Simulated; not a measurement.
Crystal: MgSe.

```
Se Mg
1.0
     0.00000    2.72550    2.72550
     2.72550    0.00000    2.72550
     2.72550    2.72550    0.00000
Se Mg
1 1
Direct
  0.50000 0.50000 0.50000
  0.00000 0.00000 0.00000
```

Base run:

| Quantity | Value |
| --- | --- |
| Program | unnamed code |
| Functional | PBEsol |
| Potentials or basis | all-electron PAW datasets made for the crystal |
| Cutoff | 160 eV (chosen from the basis error) |
| k mesh | 6 × 6 × 6 |
| Occupations | fermi-dirac, width 0.05 eV |
| Spin | no spin polarisation |

Its results: band gap on the k mesh 1.77 eV, indirect (least direct gap 2.50 eV); pressure 0.0 GPa.

Question: The run is repeated on the same cell with these changes: functional from PBEsol to PBE0; cutoff from 160 eV (chosen from the basis error) to 200 eV (chosen from the basis error). What comes out?

Answer: Band gap on the k mesh 3.37 eV, indirect (least direct gap 4.27 eV); pressure 0.6 GPa.

PBE0 gives the wider gap, since exact exchange removes part of the self-interaction.

A k mesh can miss the band edges.

The runs don't all hold the same shells in valence.

Wall time of the runs with 2 atoms in the input: PBEsol single point, 1.1 s on 2 threads of Arm Neoverse V2; PBE0 single point, 53 s on one thread of AMD EPYC 7R43 (Zen 3). This isn't a like-for-like benchmark. The hosts were shared with other jobs. The program was a development build.
